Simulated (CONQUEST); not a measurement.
ScTe under changes of volume

One of the cells (24.776 Å³/atom); the others are scaled copies at fixed shape and fractional positions:

```
CELL_PARAMETERS angstrom
4.12200 0.00000 0.00000
0.00000 6.73500 0.00000
0.00000 0.00000 7.13951
ATOMIC_POSITIONS crystal
Te 0.00000 0.75000 0.33333
Te 0.50000 0.75000 0.83333
Te 0.00000 0.25000 0.66667
Te 0.50000 0.25000 0.16667
Sc 0.00000 0.50000 0.00000
Sc 0.50000 0.50000 0.50000
Sc 0.00000 0.00000 0.00000
Sc 0.50000 0.00000 0.50000
```

| Property | Result |
| --- | --- |
| Program | CONQUEST 1.3 |
| Functional | PBE |
| Potentials or basis | PseudoDojo NC PBE, DZP, grid of 48 × 72 × 80 points |
| k mesh | 7 × 4 × 4 |
| Occupations | fermi-dirac, width 0.05 eV |
| Spin | no spin polarisation |

| volume (Å³/atom) | energy over the lowest point (meV/atom) | pressure (GPa) | largest force (eV/Å) |
| --- | --- | --- | --- |
| 23.289 | 68.87 | 9.1 | 0.000 |
| 23.785 | 43.85 | 7.2 | 0.002 |
| 24.280 | ? | ? | ? |
| 24.776 | 12.15 | 3.4 | 0.005 |
| 25.271 | 3.94 | 2.0 | 0.010 |
| 25.767 | 0.00 | 0.6 | 0.004 |
| 26.262 | 0.42 | -0.8 | 0.006 |

**Question.** What does the run at 24.280 Å³/atom give?

**Answer.** Energy over the lowest point 24.97 meV/atom; pressure 5.1 GPa; largest force 0.004 eV/Å.

Worked out: A Birch-Murnaghan fit of order 3 (a polynomial in V^(-2/3)) to the other rows has its minimum at 25.98 Å³/atom with B0 = V·E''(V) = 64 GPa and B' = 4.7 at fixed shape and positions, which overstates the stiffness. It gives 25.25 meV/atom at 24.280 Å³/atom, against the run's 24.97, and -dE/dV = 5.1 GPa, against 5.1.

Energies are extrapolated to zero smearing.

Caveats: the basis of atomic orbitals isn't converged, which shifts pressures, moduli and gaps.

Timing: 7 timed runs behind this (PBE equation of state) took 1.8 to 2 min of wall time each (median 1.9 min), on one thread of Intel Xeon Platinum 8581C (Emerald Rapids). Launch command: `OMP_NUM_THREADS=1 Conquest`. The hosts were shared with other jobs, which can slow a run.
